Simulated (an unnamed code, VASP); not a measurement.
# HfS2 in VASP and in the unnamed code

```
Hf S
1.0
     3.63966    0.00000    0.00000
    -1.81983    3.15204    0.00000
     0.00000    0.00000    6.05556
Hf S
1 2
Direct
  0.00000 0.00000 0.00000
  0.33333 0.66667 0.23605
  0.66667 0.33333 0.76395
```

The cell is a database's computed one.

Alike in both runs: task relaxation of cell and atoms; functional PBE; k mesh 8 × 8 × 5; occupations fermi-dirac, width 0.05 eV; no spin polarisation.

|  | VASP | unnamed code |
| --- | --- | --- |
| version | VASP 6.6.1 | unnamed code |
| potentials or method | VASP PAW PBE potentials, release 64 (Hf_pv, S) | unnamed-code PAW |
| plane-wave cutoff (eV) | 600 | 420 |
| valence electrons in the cell | 22 | 38 |

The unnamed code gave:

- relaxed volume (Å³/atom): 26.40
- relaxed cell length with the largest relative difference (Å): 6.856
- energy change over the relaxation (meV/atom): -8

Task: What did VASP give for the same quantities?

Result: Relaxed volume (Å³/atom): 25.62; relaxed cell length with the largest relative difference (Å): 6.681; energy change over the relaxation (meV/atom): -7.

The two sets of potentials don't hold the same shells in valence.

Caveats: this functional lacks dispersion, which binds the layers, so the pressure and a relaxed spacing across them are unreliable; the plane-wave basis is chosen anew once the cell has moved, so the energies of steps on either side of that aren't comparable (unnamed code). A k mesh can miss the band edges.

Run times:

|  | VASP | unnamed code |
| --- | --- | --- |
| wall time | not given | 88 s |
| run on | 1 core | 2 threads |
| processor | Intel Xeon Platinum 8375C (Ice Lake) | Intel Xeon at 2.5 GHz (Skylake/Cascade Lake) |
| launch command | `mpirun -np 1 vasp_std > vasp.out` | `dft run input.yaml --threads 2 --pin off --max-ram 5632MiB --backend cpu --events-out ev --progress --plain --runs-dir out` |

Each run was timed once on a host shared with other jobs, which can slow it. The unnamed code's time covers its whole relaxation, of 12 steps. The unnamed code was a development build. These times show the scale of the cost.
